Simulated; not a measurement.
# AlPt (Pm-3m): reference runs

Aim: a first look at AlPt with PBE, on the cell as given and on a disturbed one.

Everything below comes from runs of the program. Logs are shortened: lines on timing, memory, paths and dates and some standing lists are left out, and cuts for length are marked.

### 1 Starting point

The structure is cubic, space group Pm-3m (No. 221). The conventional cell has a = 3.092 Å, b = 3.092 Å, c = 3.092 Å, α = 90.00°, β = 90.00°, γ = 90.00°. Around Pt (site symmetry m-3m) lie 8 Al at 2.68 Å. Al (site symmetry m-3m) has 8 Pt at 2.68 Å as nearest neighbours.

Measurements of this composition are mostly on another form, of space group No. 198.

### 2 Single point, PBE

input.yaml

```yaml
crystal:
  lattice:
    - [3.091546, 0.0, 0.0]
    - [0.0, 3.091546, 0.0]
    - [0.0, 0.0, 3.091546]
  atoms:
    - { symbol: Pt, position: [0.5, 0.5, 0.5] }
    - { symbol: Al, position: [0.0, 0.0, 0.0] }
kpoints:
  mp_grid: { grid: [9, 9, 9] }
scf:
  occupations: { method: fermi_dirac, width: 0.05 }
hamiltonian:
  xc: pbe
  pseudopotentials: { kind: all_electron, lapw: { basis_error: 0.001 } }
output:
  forces: true
  stress: true
  eigenvalues: true
  populations: true
```

Potentials or basis: all-electron LAPW, scalar-relativistic.

Run with:

```
dft run input.yaml --threads 1 --pin off --max-ram 3072MiB --backend cpu --events-out ev --progress --plain --runs-dir out
```

Standard output:

```text
Warning: RAYON_NUM_THREADS=1 ignored (pool sized by the plan → 1); use --threads N
Pt: projections on atomic orbitals take those of the free atom 1s2 2s2 2p6 3s2 3p6 3d10 4s2 4p6 4d10 4f14 5s2 5p6 5d9 6s1, of charge +0.00 (hamiltonian.pseudopotentials.projection_atoms)
Al: projections on atomic orbitals take those of the free atom 1s2 2s2 2p6 3s2 3p1, of charge +0.00 (hamiltonian.pseudopotentials.projection_atoms)
LAPW: plane waves up to 7.755 Å⁻¹, error target 1.0e-3 eV per atom; small_component_spin mean_spin; Al in spheres of 1.190 Å, 11 of its electrons in bands, Dirac shells []; Pt in spheres of 1.488 Å, 42 of its electrons in bands, Dirac shells [] (how accurate: hamiltonian.pseudopotentials.lapw.basis_error, Limitations)
Engine: dft, aarch64-unknown-linux-gnu
Pseudopotentials: kind: all_electron
Pseudopotential: Pt, LAPW, valence charge 42, lapw/all_electron/scalar/gaussian/Pt, Koelling and Harmon's equation, gaussian nucleus
Pseudopotential: Al, LAPW, valence charge 11, lapw/all_electron/scalar/gaussian/Al, Koelling and Harmon's equation, gaussian nucleus
Functional definition: PBE
  parameter kappa = 0.804
  parameter beta = 0.06672455060314922
  exchange = pbe_x(kappa = kappa, mu = beta*pi^2/3)
  correlation = pbe_c(beta = beta)
Crystal: 2 atoms, lattice volume = 29.548 Å³
Basis set: ecut = 229.14072907043052 eV, 251 PW (Γ), exchange–correlation at level 2
Bands: 32, of which v1, the nominal top of the filled ones, is band 27 counted from 1 (26 counted from 0)
Symmetry: 48 space group operations
Space group: Pm-3m (ITA 221), of the structure as read, at distance tolerance 3.1e-5 Å
k-points: 35 of 729
Non-local potential: Pt, projectors of the file, none
Non-local potential: Al, projectors of the file, none
Initial density: superposition of atomic densities (chi_scale 0.1, normalization cell, long waves kept (reshape's long-wave potential 0.00 eV rms))
Initial wavefunctions: plane waves of lowest kinetic energy (no species holds an atomic orbital)
Functional: x = pbe(κ = 0.804, μ = 0.2195149727645171), c = pbe(β = 0.06672455060314922)
iter 1 solved again at ethr=1.92e-4 eV; its pass at ethr=1.00e-1 eV (dr2=1.02e-1 eV) is discarded
SCF iter   1: F=—  HF=-507567.151426 eV  |F-HF|=—  |Δ(HF+E_count)|=         —  Δρ=2.43e-2  dr2=1.02e-1  ethr=1.92e-4  ⟨swp⟩=3.0  Hψ=7247  notcnv=0
preconditioner: auto → Kerker (q_TF=auto, 3.007 Å⁻¹)  [metal: Δε(μ)=0.038 eV  Ē_g=10.935 eV  σ=0.050 eV  W_gap=0.19  n_scr=18 (ndim 8)  ℏωp=24.6 eV  f_vac=0.000  D(μ)=1.32/eV (n_scr^D=6)]
SCF iter   2: F=—  HF=-507566.900566 eV  |F-HF|=—  |Δ(HF+E_count)|=   2.51e-1  Δρ=2.05e-2  dr2=2.19e-1  ethr=1.92e-4  ⟨swp⟩=3.0  Hψ=3585  notcnv=0
preconditioner: auto → Resta (q_TF=auto, 3.007 Å⁻¹)  ε∞=5.5  [insulator: Δε(μ)=0.176 eV  Ē_g=11.580 eV  σ=0.050 eV  W_gap=0.66  n_scr=18 (ndim 8)  ℏωp=24.6 eV  f_vac=0.000  D(μ)=0.69/eV (n_scr^D=6)  ε∞_Penn≈5.5]
SCF iter   3: F=—  HF=-507566.706337 eV  |F-HF|=—  |Δ(HF+E_count)|=   1.94e-1  Δρ=1.09e-2  dr2=4.74e-2  ethr=1.92e-4  ⟨swp⟩=2.0  Hψ=3220  notcnv=0
SCF iter   4: F=—  HF=-507566.690619 eV  |F-HF|=—  |Δ(HF+E_count)|=         —  Δρ=3.29e-3  dr2=4.92e-3  ethr=8.94e-5  ⟨swp⟩=2.0  Hψ=3303  notcnv=0
the basis was enlarged: its passes take 271.7 KiB over the memory plan, 1 of 1 planned eigensolver slots
SCF iter   5: F=—  HF=-507566.688571 eV  |F-HF|=—  |Δ(HF+E_count)|=   2.05e-3  Δρ=1.40e-3  dr2=7.24e-4  ethr=9.29e-6  ⟨swp⟩=2.0  Hψ=3204  notcnv=0
iter 6 solved again at ethr=7.50e-8 eV; its pass at ethr=1.37e-6 eV (dr2=3.98e-5 eV) is discarded
SCF iter   6: F=—  HF=-507566.688374 eV  |F-HF|=—  |Δ(HF+E_count)|=   1.97e-4  Δρ=3.04e-4  dr2=3.97e-5  ethr=7.50e-8  ⟨swp⟩=2.0  Hψ=5498  notcnv=0
SCF iter   7: F=—  HF=-507566.688355 eV  |F-HF|=—  |Δ(HF+E_count)|=   1.89e-5  Δρ=1.24e-4  dr2=6.71e-6  ethr=7.50e-8  ⟨swp⟩=2.0  Hψ=3204  notcnv=0
SCF iter   8: F=—  HF=-507566.688353 eV  |F-HF|=—  |Δ(HF+E_count)|=   2.17e-6  Δρ=3.74e-5  dr2=4.62e-7  ethr=1.27e-8  ⟨swp⟩=2.0  Hψ=3204  notcnv=0
SCF iter   9: F=-507566.688353 eV  HF=-507566.688353 eV  |F-HF|=2.10e-9  |Δ(HF+E_count)|=   2.58e-7  Δρ=8.21e-6  dr2=1.56e-8  ethr=8.72e-10  ⟨swp⟩=2.0  Hψ=3204  notcnv=0
SCF 1 converged in 9 iterations: F = -507566.688353 eV  dr2 = 1.56e-8
SCF converged after 9 iterations
Free energy (F): -507566.688353 eV
Harris-Foulkes:  -507566.688353 eV  (|F-HF|=2.10e-9)
Internal energy: -507566.681228 eV  (E = F + TS)
E sigma→0 (E₀):  -507566.684790 eV
Entropy (-TS):   -0.007125 eV (-3.563 meV/atom)
Fermi energy:    20.727252 eV
--- Per-component energies (eV) ---
  E_band       = -4053.778823
  E_kinetic    = 575511.314126
  E_xc         = -10202.832740
  E_electrostatic = -1072875.162614  (all electrons and nuclei)
  E_smearing   = -0.007125  (= −TS)
  E_closure    = 0.000000  (closes the sum)
  E_atoms      = -507555.000754  (free atoms, spherical and without spin; not in F)
  Σ components = -507566.688353   (vs F -507566.688353, Δ=0.00e0)
  Basis errors (estimates in eV, not in F): energy 2.7e-4 per atom: plane waves 2.3e-4 (1.2e-4 summed), levels above the bands 1.8e-64, relativity 3.1e-8, radial functions 4.0e-5, core shells 9.8e-9; eigenvalues (radial functions only) 2.1e-6; not estimated: angular momenta, meshes, grids; target (lapw.basis_error) 1.0e-3; muffin-tin radii Al 1.190 Å, Pt 1.488 Å
--- Forces (eV/Å), atoms counted from 1 ---
  atom   1  Pt     0.00000000    -0.00000000     0.00000000
  atom   2  Al    -0.00000000     0.00000000     0.00000000
  max |Σ_I F_I| component: 1.64e-31 eV/Å
--- Stress (GPa, compression-positive) ---
       -0.230584       0.000000       0.000000
        0.000000      -0.230584       0.000000
        0.000000       0.000000      -0.230584
  P = ⅓ Tr σ = -0.2306 GPa (-2.306 kbar)
--- Band table (eV; the first three rows and the last of 35) ---
  k-point 0: bands = ["-282.8638", "-282.8638", "-282.8638", "-282.8503", "-282.8503", "-83.1845", "-78.0892", "-46.6066", "-46.5966", "-46.5966", "-46.5966", "-46.5886", "-46.5886", "-46.5886", "-44.6484", "-44.6484", "-44.6484", "-32.3073", "-32.3073", "-32.3073", "9.2273", "15.1925", "15.1925", "18.1467", "18.1467", "18.1467", "24.6320", "24.6320", "24.6320", "29.7947", "29.7947", "30.3567"]
  k-point 1: bands = ["-282.8638", "-282.8638", "-282.8638", "-282.8503", "-282.8503", "-83.1845", "-78.0890", "-46.6066", "-46.5966", "-46.5966", "-46.5966", "-46.5887", "-46.5886", "-46.5886", "-44.6489", "-44.6483", "-44.6483", "-32.3162", "-32.3066", "-32.3066", "9.4529", "15.2547", "15.2687", "17.9343", "17.9343", "18.1689", "23.4273", "25.0350", "25.0350", "29.3855", "30.1125", "31.7021"]
  k-point 2: bands = ["-282.8638", "-282.8638", "-282.8638", "-282.8503", "-282.8503", "-83.1844", "-78.0884", "-46.6066", "-46.5966", "-46.5966", "-46.5966", "-46.5888", "-46.5886", "-46.5886", "-44.6501", "-44.6482", "-44.6482", "-32.3389", "-32.3049", "-32.3049", "10.1081", "15.3589", "15.4190", "17.4672", "17.4672", "18.2256", "21.5391", "26.0729", "26.0729", "28.4608", "30.3882", "34.6507"]
  k-point 34: bands = ["-282.8638", "-282.8638", "-282.8638", "-282.8503", "-282.8503", "-83.1837", "-78.0831", "-46.6067", "-46.5964", "-46.5964", "-46.5964", "-46.5890", "-46.5890", "-46.5890", "-44.6518", "-44.6518", "-44.6518", "-32.3671", "-32.3670", "-32.3670", "14.2702", "14.4573", "14.4573", "19.1311", "19.1311", "21.1695", "21.6954", "22.7997", "22.7997", "26.1040", "26.9719", "26.9719"]
--- Löwdin populations: 2 sites ---
  site symbol       q [e]
     0     Pt     77.7007
     1     Al     13.1688
  spilling = 0.001435 (of n_electrons = 91.000000)
```

populations.tsv:

```text
# site	symbol	l	j	q
# orbitals = lowdin
# n_electrons = 91.000000
# spilling = 0.001435
# projection_atom_Pt: 1s2 2s2 2p6 3s2 3p6 3d10 4s2 4p6 4d10 4f14 5s2 5p6 5d9 6s1
# projection_atom_Al: 1s2 2s2 2p6 3s2 3p1
0	Pt	0_1S	-	1.999999
0	Pt	0_2S	-	1.999967
0	Pt	0_3S	-	1.999587
0	Pt	0_4S	-	1.996020
0	Pt	0_5S	-	1.949957
0	Pt	0_6S	-	0.674711
0	Pt	1_2P	-	6.000000
0	Pt	1_3P	-	5.999998
0	Pt	1_4P	-	5.999882
0	Pt	1_5P	-	5.989564
0	Pt	2_3D	-	10.000000
0	Pt	2_4D	-	9.999972
0	Pt	2_5D	-	9.091036
0	Pt	3_4F	-	13.999966
1	Al	0_1S	-	1.999875
1	Al	0_2S	-	1.988682
1	Al	0_3S	-	0.891470
1	Al	1_2P	-	5.996065
1	Al	1_3P	-	2.292709
```

Wall time 16 s (1 thread of Arm Neoverse N1, shared host); peak memory 0.3 GiB.

Results:

```yaml
Free_energy: -507566.6884 eV
Pressure: -0.2 GPa
Band_gap_on_the_k_mesh: none (metal or under the smearing width)
Loewdin_charges: Pt +0.30; Al -0.17 e
```

Caveat: the atomic charges don't sum to the cell's charge.

### 3 Single point, PBE (atoms moved at random, drawn with an rms of 0.05 Å)

input.yaml: that of step 2 with these lines changed.

```diff
@@ -6,4 +6,4 @@
   atoms:
-    - { symbol: Pt, position: [0.5, 0.5, 0.5] }
-    - { symbol: Al, position: [0.0, 0.0, 0.0] }
+    - { symbol: Pt, position: [0.506285, 0.519695, 0.490674] }
+    - { symbol: Al, position: [-0.000984, -0.005282, 0.003854] }
 kpoints:
```

Potentials or basis: all-electron LAPW, scalar-relativistic.

Run with:

```
dft run input.yaml --threads 1 --pin off --max-ram 3072MiB --backend cpu --events-out ev --progress --plain --runs-dir out
```

Run time: 4.2 min. Hardware: 1 thread of Arm Neoverse N1, shared host; peak memory 0.92 GiB.

Results (log left out):

- Free energy: -507566.6728 eV
- Pressure: 0.3 GPa
- Largest force: 0.346 eV/Å
- Band gap on the k mesh: none (metal or under the smearing width)
- Loewdin charges: Pt +0.30; Al -0.17 e

Forces on the atoms (eV/Å):
```
Pt  -0.088 -0.295  0.159
Al   0.088  0.295 -0.159
```

Stress tensor (GPa, compression positive):
```
 0.37  0.22 -0.12
 0.22  0.13 -0.40
-0.12 -0.40  0.32
```

Levels at points of the mesh, in eV from the Fermi level:
| k point | band 24 | band 25 | band 26 | band 27 | band 28 | band 29 | band 30 | band 31 |
| --- | --- | --- | --- | --- | --- | --- | --- | --- |
| (0.00, 0.00, 0.00) | -2.60 | -2.58 | -2.58 | 3.91 | 3.91 | 3.93 | 9.07 | 9.08 |

Caveat: the atomic charges don't sum to the cell's charge. The run has no spin-orbit coupling, so splittings on Pt are missing.
